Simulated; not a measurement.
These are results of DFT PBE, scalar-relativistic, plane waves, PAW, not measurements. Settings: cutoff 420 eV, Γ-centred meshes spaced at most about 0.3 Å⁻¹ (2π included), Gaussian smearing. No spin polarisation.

All energies are static (0 K, no zero-point motion).

Question: Which of these relaxed structures of Lu2SiO5 is the lowest in energy?
A.

Space group C2/c (No. 15). a = 14.343 Å, b = 6.723 Å, c = 10.377 Å, α = 90.00°, β = 121.97°, γ = 90.00°
```
atom  site  symmetry       x       y       z
  Lu    8f         1  0.1420  0.3831  0.3396
  Lu    8f         1  0.0388  0.2564  0.9721
  Si    8f         1  0.3178  0.5920  0.6942
   O    8f         1  0.0161  0.4058  0.3954
   O    8f         1  0.7975  0.9230  0.5682
   O    8f         1  0.2019  0.6509  0.6792
   O    8f         1  0.9112  0.9847  0.3653
   O    8f         1  0.8770  0.7137  0.1680
```

B.

Space group Cmcm (No. 63). a = 3.959 Å, b = 10.574 Å, c = 9.938 Å, α = 90.00°, β = 90.00°, γ = 90.00°
```tsv
atom	site	symmetry	x	y	z
Lu	8f	m..	0.5000	0.3588	0.0748
Si	4c	m2m	0.0000	0.1693	0.2500
O	8f	m..	0.0000	0.0544	0.1257
O	8f	m..	0.0000	0.2865	0.3891
O	4c	m2m	0.5000	0.2100	0.2500
```

C.

Space group C2/m (No. 12). a = 11.081 Å, b = 5.545 Å, c = 7.581 Å, α = 90.00°, β = 120.49°, γ = 90.00°
```json
{"atom": "Lu", "site": "4i", "symmetry": "m", "x": "0.3340", "y": "0.0000", "z": "0.7639"}
{"atom": "Lu", "site": "4i", "symmetry": "m", "x": "0.9741", "y": "0.0000", "z": "0.1997"}
{"atom": "Si", "site": "4i", "symmetry": "m", "x": "0.1496", "y": "0.5000", "z": "0.6384"}
{"atom": "O", "site": "4i", "symmetry": "m", "x": "0.2994", "y": "0.5000", "z": "0.6086"}
{"atom": "O", "site": "4i", "symmetry": "m", "x": "0.0406", "y": "0.5000", "z": "0.3837"}
{"atom": "O", "site": "8j", "symmetry": "1", "x": "0.1774", "y": "0.2426", "z": "0.7637"}
{"atom": "O", "site": "4g", "symmetry": "2", "x": "0.0000", "y": "0.2514", "z": "0.0000"}
```

Answer: A. The next of these, C, lies 122 meV/atom higher. Counting O atoms around Lu and Si (those within 1.25 times the shortest such distance or 1.15 times the sum of covalent radii, 1.27 where that leaves under three; a plus sign parts nearer from farther groups; a slash parts the counts of unlike sites): A has Lu 6/6+1, Si 4; C has Lu 5/6, Si 4+1; B has Lu 6, Si 4+2. Origin: A, reached from a Materials Project cell; B and C, invented.

Cells relaxed within their symmetry can be saddle points. Some types were kept out of the candidates beforehand, so the set may lack a known form.
